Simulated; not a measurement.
**TePd: what symmetry allows forces and stress to be**

```xyz
4
Lattice="4.1521 0.0000 0.0000 -2.0760 3.5958 0.0000 0.0000 0.0000 5.6719" Properties=species:S:1:pos:R:3 pbc="T T T"
Te    0.0000    2.3972    1.4180
Te    2.0760    1.1986    4.2539
Pd    0.0000    0.0000    0.0000
Pd    0.0000    0.1500    2.8359
```

Method: DFT PBE, scalar-relativistic, plane waves, PAW.

Cutoff 420 eV; k points 12×12×8 on the computed 4-atom cell (Γ-centred); Gaussian smearing, width 0.10 eV; no spin polarisation.

This distorted cell has space group Cm, with 2 operations.

**Question.** Without a calculation: in which directions can each atom feel a force?

**Answer.** A force must be left unchanged by every operation that keeps its atom in place, so it lies in the space that those operations leave fixed. Atoms that the group maps onto each other feel forces of one size.
| atom | site symmetry | operations at the site | equivalent to atom | allowed force (Cartesian) |
| --- | --- | --- | --- | --- |
| Te1 | m | 2 | 1 | in the plane normal to (1.00, 0.00, 0.00) |
| Te2 | m | 2 | 2 | in the plane normal to (1.00, 0.00, 0.00) |
| Pd3 | m | 2 | 3 | in the plane normal to (1.00, 0.00, 0.00) |
| Pd4 | m | 2 | 4 | in the plane normal to (1.00, 0.00, 0.00) |

That leaves 8 independent force components of 12, tied by 2 conditions that the forces sum to zero, so 6 remain. A relaxation in this cell that keeps the symmetry moves the atoms in these directions alone.

**Question.** And the stress tensor?

**Answer.** It must be invariant under the point group, which leaves 4 independent components: xz, xy vanish.

**Question.** Do the computed values obey this?

**Answer.** Yes. Forces (eV/Å):
```
Te1  0.000  0.378 -0.099
Te2  0.000  0.262  0.078
Pd3  0.000 -0.097 -0.002
Pd4  0.000 -0.542  0.024
```

Stress (GPa, compression positive, xx yy zz yz xz xy): 5.05 5.34 4.50 -0.44 0.00 0.00. The program imposes the same operations on density, forces and stress, so this confirms the analysis and is no independent test of the calculation.

The PBE single point behind this (4 atoms in its input) took 2.1 min (wall time) on one thread (processor not recorded). Launch command: `dft run input.yaml --threads 1 --pin off --max-ram 1331MiB --backend cpu --events-out ev --progress --plain --runs-dir out`. The program was a development build.
